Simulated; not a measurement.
Crystal: MnPt3.

```
Pt Mn
1.0
     3.90000    0.00000    0.00000
     0.00000    3.90000    0.00000
     0.00000    0.00000    3.90000
Pt Mn
3 1
Direct
  0.50000 0.50000 0.00000
  0.50000 0.00000 0.50000
  0.00000 0.50000 0.50000
  0.00000 0.00000 0.00000
```

| Property | Result |
| --- | --- |
| Program | unnamed code |
| Task | single point |
| Functional | PBEsol |
| Potentials or basis | all-electron LAPW, scalar-relativistic |
| Cutoff | 274 eV (chosen from the basis error) |
| Basis error allowed | 0.001 eV/atom |
| k mesh | 7 × 7 × 7 |
| Occupations | fermi-dirac, width 0.05 eV |
| Spin | collinear spin, ferromagnetic start |
| Starting moments | [0.0, 0.0, 0.0, 4.0] μB |

On this cell: pressure -4.9 GPa; largest force zero by symmetry; net moment 4.21 μB per cell; site moments Pt +0.14; Mn +3.81 μB; band gap on the k mesh none (metal or under the smearing width).

The same run follows on a disturbed copy (atoms moved at random, drawn with an rms of 0.05 Å):

```
Pt Mn
1.0
     3.90000    0.00000    0.00000
     0.00000    3.90000    0.00000
     0.00000    0.00000    3.90000
Pt Mn
3 1
Direct
  0.50508 0.49345 0.00350
  0.50341 0.98534 0.50385
  0.99407 0.50138 0.50788
  0.99933 0.99459 0.01208
```

What changes?

The energy (extrapolated to zero smearing) moves by +8.8 meV/atom; pressure -4.5 GPa; largest force 0.797 eV/Å; net moment 4.21 μB per cell; site moments Pt +0.14; Mn +3.79 μB; band gap on the k mesh none (metal or under the smearing width).

Forces in eV/Å, atoms in the order of the input:
```
Pt  -0.379 -0.218  0.142
Pt  -0.319  0.694  0.086
Pt   0.586 -0.536 -0.073
Mn   0.112  0.059 -0.155
```

Stress tensor (GPa, compression positive):
```
-4.39 -0.27 -0.11
-0.27 -4.52 -0.04
-0.11 -0.04 -4.58
```

Cost: of two timed runs behind this (PBEsol single point; inputs of 4 atoms), the shorter took 26 s of wall time and the longer 6.7 min, on 4 threads of Arm Neoverse V2. Launch command: `dft run input.yaml --threads 4 --pin off --max-ram 12288MiB --backend cpu --events-out ev --progress --plain --runs-dir out`. The hosts were shared, and the program was a development build.
